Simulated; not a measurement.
**NbTe2: equation of state with PBEsol**

Crystal: NbTe2.

```
Te Nb
1.0
     3.72046    0.00000    0.00000
    -1.86023    3.22202    0.00000
     0.00000    0.00000    7.14827
Te Nb
2 1
Cartesian
  0.0000 2.1480 1.8183
  1.8602 1.0740 5.3300
  0.0000 0.0000 0.0000
```

Measurements of this composition are mostly on another form, of space group No. 12.

| Property | Result |
| --- | --- |
| Program | unnamed code |
| Task | equation of state |
| Functional | PBEsol |
| Potentials or basis | built-in PAW |
| Cutoff | 420 eV |
| Density cutoff | 1680 eV |
| k mesh | 8 × 8 × 4 |
| Occupations | fermi-dirac, width 0.05 eV |
| Spin | no spin polarisation |

```
Equilibrium volume                        : 27.27 Å³/atom
Bulk modulus at fixed shape and positions : 84 GPa
Pressure derivative of the bulk modulus   : 4.4
```

Energy against volume, from the lowest point:
| volume (Å³/atom) | energy (meV/atom) |
| --- | --- |
| 26.849 | 1.56 |
| 27.421 | 0.00 |
| 27.992 | 4.53 |
| 28.563 | 14.51 |
| 29.134 | 29.36 |
| 29.706 | 48.54 |
| 30.277 | 71.60 |

All runs of the series together: 23 s on 2 threads of Intel(R) Xeon(R) Processor @ 2.70GHz, with other jobs on the host.

Caveat: the cell was scaled at fixed shape and fractional positions, which overstates the stiffness of a crystal with free parameters, most of all of layers and chains; this functional lacks dispersion, which binds the layers, so the pressure and a relaxed spacing across them are unreliable. The run has no spin-orbit coupling, so splittings on Te are missing.
